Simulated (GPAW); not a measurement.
Runs of GPAW 26.7.0 on ZnO (zincite). It takes space group P6_3mc (No. 186, hexagonal). Conventional cell: a = 3.249 Å, b = 3.249 Å, c = 5.206 Å, α = 90.00°, β = 90.00°, γ = 120.00°. Around Zn (site symmetry 3m) lie 4 O at 1.97 to 1.98 Å. O (site symmetry 3m) has 4 Zn at 1.97 to 1.98 Å as nearest neighbours. 

```tsv
task	level	potentials or basis	cell	k mesh	smearing	kernel	response ecut	response k mesh	response bands	eps inf used	mesh quality	gap on the mesh (eV)	pressure (GPa)	largest force (eV/Å)
eps q	LDA	the program's PAW data sets (release 1.2.1) made for this functional, pw	cell strained at random at fixed volume	7 × 7 × 4	fermi-dirac 0.001 eV	RPA	80 eV	8 × 8 × 4	58	-	not flagged	0.71	-	-
one-shot levels on a semilocal density	r2SCAN	GPAW PAW data sets (gpaw-data 1.2.1), pw	as given	4 × 4 × 2	fermi-dirac 0.001 eV	-	-	-	-	5.096	coarse	(a)	-	-
single point	LDA	the program's PAW data sets (release 1.2.1) made for this functional, pw	cell strained at random at fixed volume	7 × 7 × 4	fermi-dirac 0.01 eV	-	-	-	-	-	not flagged	0.71	-12.1	0.23
dielectric tensor	PBE	GPAW PAW data sets (gpaw-data 1.2.1), pw	as given	8 × 8 × 4	fermi-dirac 0.001 eV	-	80 eV	17 × 17 × 9	50	-	not flagged	0.79	-	-
single point	PBE	GPAW PAW data sets (gpaw-data 1.2.1), pw	as given	8 × 8 × 4	fermi-dirac 0.01 eV	-	-	-	-	-	not flagged	0.79	1.3	0.07
```

Alike in all rows: no spin polarisation; cutoff (eV) 600.

Task: Fill in the values left out.

Result: (a) 1.23.

Caveats: some runs use coarse meshes; the cutoff is short for stress and forces, so pressures can be off by a GPa or more (some runs); energy and the plain gap are those of the semilocal run (some runs); the hybrids' values are one shot on its orbitals and mesh (some runs); the PAW data sets were made with another functional, which shifts forces and pressure a little (some runs); the long-wavelength limit can be off by several per cent where d states take part (some runs); an odd mesh through Γ misses points on the zone boundary, where band edges often lie (some runs).

Run times: 5 timed runs behind this (inputs of 4 atoms) took 30 s to 13 min of wall time each (median 2.1 min), on one thread of Arm Neoverse V2 or Intel Xeon 6975P-C (Granite Rapids). Among them: PBE single point, 30 s; LDA single point, 44 s. Each time covers all that its run computed. The hosts were shared with other jobs, which can slow a run.
